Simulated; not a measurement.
**Bands of EuAl2Si2**

```xyz
5
Lattice="4.1810 0.0000 0.0000 -2.0905 3.6209 0.0000 0.0000 0.0000 7.2590" Properties=species:S:1:pos:R:3 pbc="T T T"
Eu    0.0000    0.0000    0.0000
Al    0.0000    2.4139    4.5717
Al    2.0905    1.2070    2.6873
Si    0.0000    2.4139    1.8997
Si    2.0905    1.2070    5.3593
```

Atom numbers follow the list: Eu1, Al2, Al3, Si4, Si5.

Structure: COD 1519097, as refined from experiment and not relaxed.

Semilocal functionals without a Hubbard term describe localised f shells poorly; where the shell is localised, the real material differs.

Other magnetic orders may lie lower; this is the state that the run reached.

Spin–orbit coupling is left out, though it moves levels of the heavy atoms by tenths of an eV or more.

Computed with DFT, PBE, all-electron LAPW, scalar-relativistic.

Sampling and basis: a Γ-centred 8×8×4 k mesh, Fermi–Dirac smearing of 0.05 eV, basis error target 1 meV/atom, spin-polarised from start moments Eu1 7 μB, ending with a cell moment of 6.88 μB.

Points in fractions of the reciprocal vectors of this cell: Γ (0, 0, 0), M (0.5, 0, 0), K (0.333, 0.333, 0), A (0, 0, 0.5), L (0.5, 0, 0.5), H (0.333, 0.333, 0.5). The path joins them by straight lines in the order Γ–M–K–Γ–A–L–H–A–L; legs that retrace an earlier one aren't tabulated. Energies are in eV from the Fermi level.

Is there a gap?

None at this level of theory (metallic, semimetallic, or a small gap that the functional closes).

List the levels between -8 and 2.5 eV at the symmetry points.


Γ spin-up: -5.22, -1.51 (×2), -0.73, -0.65 (×2), -0.42, -0.32 (×2), -0.22, 0.17, 0.54, 0.56 (×2), 1.05, 1.50 (×2), 2.19 (×2)
Γ spin-down: -5.04, -1.46 (×2), 0.04 (×3), 0.45, 1.01, 1.90 (×2)
M spin-up: -7.79, -5.89, -4.59, -2.71, -2.53, -2.38, -1.59, -0.52, -0.37, -0.33 (×2), -0.28 (×2), -0.23, -0.22, 1.54, 2.44
M spin-down: -7.79, -5.84, -4.54, -2.52, -2.35, -2.33, -1.48, -0.29, 1.82, 2.29
K spin-up: -7.87 (×2), -5.29 (×2), -4.41, -2.32 (×2), -2.26, -0.37, -0.33 (×2), -0.30, -0.29 (×2), -0.24, 1.49, 2.28 (×2)
K spin-down: -7.86 (×2), -5.26 (×2), -4.33, -2.14, -2.12 (×2), 1.63
A spin-up: -3.55, -2.66, -1.22 (×2), -0.86 (×2), -0.45, -0.31 (×2), -0.29, -0.22, -0.13 (×2), 0.36, 1.36 (×2), 2.14
A spin-down: -3.45, -2.39, -1.11 (×2), -0.71 (×2), 0.42, 1.71 (×2), 1.75
L spin-up: -7.53, -5.66, -5.38, -2.81, -2.63, -1.18 (×2), -0.38, -0.33, -0.31, -0.30, -0.28, -0.28, -0.16, -0.02, 0.67, 1.49, 1.79, 2.24
L spin-down: -7.50, -5.59, -5.28, -2.70, -2.59, -0.98, -0.89, 0.12, 0.43, 1.66, 2.06
H spin-up: -7.90 (×2), -5.25 (×2), -3.96, -3.17, -2.09 (×2), -0.33 (×2), -0.33, -0.30, -0.26 (×2), -0.24, 0.98 (×2)
H spin-down: -7.90 (×2), -5.18 (×2), -3.90, -3.01, -1.96 (×2), 1.28 (×2)

Cost: the run behind this (5 atoms in its input) took 86 s (wall time) on 2 threads (processor not recorded). The program was a development build.
